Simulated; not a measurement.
A crystal of composition Rb2PdC2 at more than one level of theory

Plane-wave PAW calculations, scalar-relativistic unless spin-orbit coupling is named; Γ-centred meshes, relaxations with the symmetry kept. Pressure is positive in compression. No spin polarisation at the first level.

Plane waves to 420 eV, a k mesh through Γ of 6×6×4 on the computed 5-atom cell and Gaussian smearing (0.02 eV); no spin polarisation.

Structure relaxed with PBE+D3(BJ):

```
Rb Pd C
1.0
     5.34865    0.00000    0.00000
    -2.67432    4.63207    0.00000
     0.00000    0.00000    5.27665
Rb Pd C
2 1 2
Direct
  0.33333 0.66667 0.28057
  0.66667 0.33333 0.71943
  0.00000 0.00000 0.00000
  0.00000 0.00000 0.37986
  0.00000 0.00000 0.62014
```

Question: What changes with HSE06 (same cell)?

Answer:
| level | cell | cutoff (eV) | k mesh | primitive cell | V (Å³/atom) | P (GPa; residual where relaxed) | gap on mesh (eV) |
| --- | --- | --- | --- | --- | --- | --- | --- |
| PBE+D3(BJ) | relaxed | 420 | 6×6×4 | a = 5.35 Å, b = 5.35 Å, c = 5.28 Å, α = 90.00°, β = 90.00°, γ = 120.00° | 26.1 | 0.01 | 1.58 |
| HSE06 | same cell | 420 | 6×6×4 | a = 5.35 Å, b = 5.35 Å, c = 5.28 Å, α = 90.00°, β = 90.00°, γ = 120.00° | 26.1 | 0.33 | 2.44 |

Cost: 2 runs of about 3.2 core-minutes in all, on Arm Neoverse V1 (shared hosts).